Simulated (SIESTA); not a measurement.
# SrMn2P2 under changes of volume

One of the cells (18.311 Å³/atom); the others are scaled copies at fixed shape and fractional positions:

```xyz
5
Lattice="3.8517 0.0000 0.0000 -1.9259 3.3357 0.0000 0.0000 0.0000 7.1257" Properties=species:S:1:pos:R:3 pbc="T T T"
Sr    0.0000    0.0000    0.0000
Mn    0.0000    2.2238    4.3626
Mn    1.9259    1.1119    2.7632
P     0.0000    2.2238    2.0954
P     1.9259    1.1119    5.0304
```

The cell is a database's computed one.

```yaml
Program: SIESTA 5.4.2
Functional: PBE
Potentials_or_basis: SG15 1.2 (PBE files) or PseudoDojo by element
Basis: DZP (energy shift 0.002 Ry; d shell added on Sr)
Grid_cutoff: 800 Ry
Energy_shift: 0.002 Ry
k_mesh: 6 × 6 × 3
Occupations: fermi-dirac, width 0.05 eV
Spin: collinear spin, ferromagnetic start
Starting_moments: "[0.0, 4.0, 4.0, 0.0, 0.0] μB"
```

```csv
volume (Å³/atom),energy over the lowest point (meV/atom),pressure (GPa),moment (μB per cell),largest force (eV/Å)
17.212,34.00,7.8,3.78,0.659
17.578,19.33,5.4,3.96,0.558
17.944,9.21,3.6,4.22,0.519
18.311,2.62,2.0,4.43,0.445
18.677,0.00,0.3,4.61,0.351
19.043,1.08,-1.2,4.79,0.257
19.409,?,?,?,?
```

Question: What does the run at 19.409 Å³/atom give?

Answer: Energy over the lowest point 5.44 meV/atom; pressure -2.5 GPa; moment 4.94 μB per cell; largest force 0.166 eV/Å.

Worked out: A Birch-Murnaghan fit of order 3 (a polynomial in V^(-2/3)) to the other rows has its minimum at 18.75 Å³/atom with B0 = V·E''(V) = 80 GPa (rough, since the energies scatter) at fixed shape and positions, which overstates the stiffness. It gives 5.51 meV/atom at 19.409 Å³/atom, against the run's 5.44, and -dE/dV = -2.7 GPa, against -2.5. A parabola through the other rows of the moment, of slope 0.453 μB per Å³/atom there, extrapolates to 4.97 μB, against the run's 4.94.

Energies are extrapolated to zero smearing.

Caveats: semicore shells carry a single zeta, which can move pressures by several GPa and volumes by a few percent; the basis of atomic orbitals isn't converged, which shifts pressures, moduli and gaps; only a ferromagnetic start was run, and an antiferromagnetic order may lie lower in energy.

Timing: 7 timed runs behind this (PBE single point; inputs of 5 atoms) took 4 to 5 min of wall time each (median 4.5 min), on one thread of Arm Neoverse V1. Launch command of the longest: `siesta SrMn2P2.fdf > SrMn2P2.out 2>&1`. The hosts were shared, so the times are rough.
